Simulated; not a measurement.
**VO2: what a change does to the field gradients**

Base: an entry of the Crystallography Open Database (COD), ions relaxed with PBE at fixed cell.

```yaml
crystal:
  lattice:
    - [9.39000, 0.00000, 0.00000]
    - [0.00000, 2.93000, 0.00000]
    - [0.00000, 0.00000, 4.89000]
  atoms:
    - { symbol: V, position: [0.13910, 0.25000, 0.07678] }
    - { symbol: V, position: [0.86090, 0.75000, 0.92322] }
    - { symbol: V, position: [0.36090, 0.75000, 0.57678] }
    - { symbol: V, position: [0.63910, 0.25000, 0.42322] }
    - { symbol: O, position: [0.77026, 0.25000, 0.14401] }
    - { symbol: O, position: [0.22974, 0.75000, 0.85599] }
    - { symbol: O, position: [0.72974, 0.75000, 0.64401] }
    - { symbol: O, position: [0.27026, 0.25000, 0.35599] }
    - { symbol: O, position: [0.96900, 0.25000, 0.79873] }
    - { symbol: O, position: [0.03100, 0.75000, 0.20127] }
    - { symbol: O, position: [0.53100, 0.75000, 0.29873] }
    - { symbol: O, position: [0.46900, 0.25000, 0.70127] }
```

Atom numbers follow the list; atoms alike are taken as one site, whose name carries the number of the first.

All values are calculated (DFT, PBE, plane waves and PAW, scalar-relativistic, collinear spin, 420 eV cutoff, Γ-centred 4×12×8 k-points, Fermi–Dirac smearing 0.05 eV), not measured. Start moments as typed (μB): 1 on each V, none on the rest.

Q: Variant: z stretched by 2 %, ions relaxed. What happens to the gradients (10²¹ V/m²)?

A: 

```json
{"site": "V", "atoms": "1, 2, 3, 4", "V_zz base": "2.74", "η base": "0.11", "V_zz variant": "2.62", "η variant": "0.30"}
{"site": "O5", "atoms": "5, 6, 7, 8", "V_zz base": "-2.28", "η base": "0.14", "V_zz variant": "-2.26", "η variant": "0.22"}
{"site": "O9", "atoms": "9, 10, 11, 12", "V_zz base": "-1.24", "η base": "0.73", "V_zz variant": "-1.41", "η variant": "0.68"}
```

The largest change of V_zz is on O9, from -1.24 to -1.41. The whole tensor moves most on V, by 0.35 along its most changed direction. In per cent, |V_zz| changes by -4 on V, -1 on O (all sites that start above 2). Where |V_zz| stays above 0.1, η moves most on V, from 0.11 to 0.30.

The run finds no gap above 0.1 eV (a metal, or nearly one), so the gradients can move by 10 % or more with the k-mesh. Semilocal functionals can leave a metal where correlation in the d or f shell opens a gap in the real compound, and that would change the values at and beside V. All moments are parallel here, as the start or the cell imposes; many such compounds order antiparallel, where fields and spin densities carried over to other atoms largely cancel. The magnetic order is the one that the run reached from its start moments, not necessarily the measured one.
For the base: At this cell the principal stresses reach 7 GPa in size with PBE, which can matter for small gradients.

Of two timed runs behind this (inputs of 12 atoms), the shorter took 2.5 min of wall time and the longer 3.7 min, on 4 threads of Arm Neoverse V1. Launch command: `dft run input.yaml --threads 4 --pin off --max-ram 8192MiB --backend cpu --events-out ev --progress --plain --runs-dir out`. The hosts were shared, and the program was a development build.
